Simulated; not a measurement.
# LiVO2 (R-3m): zero-pressure volume and bulk modulus with PBEsol + D3(BJ)

An exercise on one series of results from a longer session: the logs are not shown, and one member is left open.

Computed with an electronic-structure code (DFT PBEsol + D3(BJ) with U = 3.2 eV on V 3d, scalar-relativistic, plane waves, PAW, unless a step's input says otherwise).

2 further runs of the same task are left out: 2 set aside as unsound or not needed. Runs told in other sessions of the task aren't counted.

### Starting point

Symmetry: R-3m, No. 166, trigonal system. Conventional cell: a = 2.909 Å, b = 2.909 Å, c = 14.053 Å, α = 90.00°, β = 90.00°, γ = 120.00°. Li (site symmetry -3m) has 6 O at 2.08 Å in its first shell of neighbours. V (site symmetry -3m) is surrounded by 6 O at 2.02 Å. O (site symmetry 3m) has 3 V at 2.02 Å and 3 Li at 2.08 Å in its first shell of neighbours.

As a file:

```xyz
4
Lattice="1.4546 0.8398 4.6843 -1.4546 0.8398 4.6843 0.0000 -1.6796 4.6843" Properties=species:S:1:pos:R:3 pbc="T T T"
Li    0.0000    0.0000    0.0000
V     0.0000    0.0000    7.0265
O     0.0000    0.0000    3.4604
O     0.0000    0.0000   10.5926
```

At PBE+U (U_eff = 3.2 eV on V 3d), an earlier run found 12.58 GPa for this cell of 8.583 Å³/atom (10×10×10 mesh), mesh gap 1.88 eV, spin moments in the atoms' spheres V 1.54 μB. The cell is compressed at this level.

The first run:

Input file input.yaml:

```yaml
crystal:
  lattice:
    - [1.4545589496, 0.8397900011, 4.6843394345]
    - [-1.4545589496, 0.8397900011, 4.6843394345]
    - [0.0, -1.6795800022, 4.6843394345]
  atoms:
    - { symbol: Li, position: [0.0, 0.0, 0.0] }
    - { symbol: V, position: [0.5, 0.5, 0.5], spin: 1.69 }
    - { symbol: O, position: [0.2462385345, 0.2462385345, 0.2462385345] }
    - { symbol: O, position: [0.7537614655, 0.7537614655, 0.7537614655] }
basis:
  ecutwfc: 420
  ecutrho_ratio: 4
kpoints:
  mp_grid: { grid: [10, 10, 10] }
hamiltonian:
  xc: pbesol
  dispersion: d3bj
  hubbard: { sites: [{ species: V, l: d, u_eff: 3.25 }] }
scf:
  occupations: { method: gaussian, width: 0.05 }
  lower_state_search: "off"
output:
  forces: true
  stress: true
  eigenvalues: true
  populations: true
magnetization:
  spin_polarized: true
relax:
  f_tol: 0.02
  max_steps: 40
  cell: { stress_tol: 0.2, fix: [volume] }
checkpoint:
  read: start.run
  write: ck
  compress: false
  write_wavefunctions: false
  write_every: 100000
```

start.run holds the state of a PBE+U run on this cell.

Launch:

```console
dft run input.yaml --threads 4 --pin off --max-ram 8192MiB --backend cpu --events-out ev --progress --plain --runs-dir out
```

Among the steps run: At the given cell; Stepping to 8.697 Å³/atom; Volume × 0.98 of the new zero; Volume × 1.02 of the new zero; Volume × 0.96 of the new zero; Volume × 1.04 of the new zero.

One table of the session follows, with a row left open; its other results are not shown here.

It belongs to the step «Energy and pressure against volume». 

| volume (Å³/atom) | energy (meV/atom) | pressure (GPa) |
| --- | --- | --- |
| 8.349 | 6.70 | 6.25 |
| 8.523 | ? | ? |
| 8.697 | 0.00 | 0.14 |
| 8.871 | 1.27 | -2.45 |
| 9.045 | 5.23 | -4.78 |

Q: Estimate the row for volume (Å³/atom) = 8.523 from the others.

Worked estimate for «energy (meV/atom)». A straight line through the neighbours (8.349, 6.70) and (8.697, 0.00) gives 6.70 + (0.00 − 6.70) × (8.523 − 8.349) / (8.697 − 8.349) = 3.35; a parabola fitted to 3 rows on both sides gives 1.81.

**Answer.** energy (meV/atom): 1.69; pressure (GPa): 3.03. In «energy (meV/atom)» the line misses by +1.66 and the parabola by +0.12.

Timing: 7 of the runs behind this (inputs of 4 atoms) took 12 to 20 s of wall time each (median 16 s), on 4 threads of Arm Neoverse V1. Among them: PBE+U fixed-volume relaxation, 20 s. The hosts were shared, so the times are rough. The program was a development build.
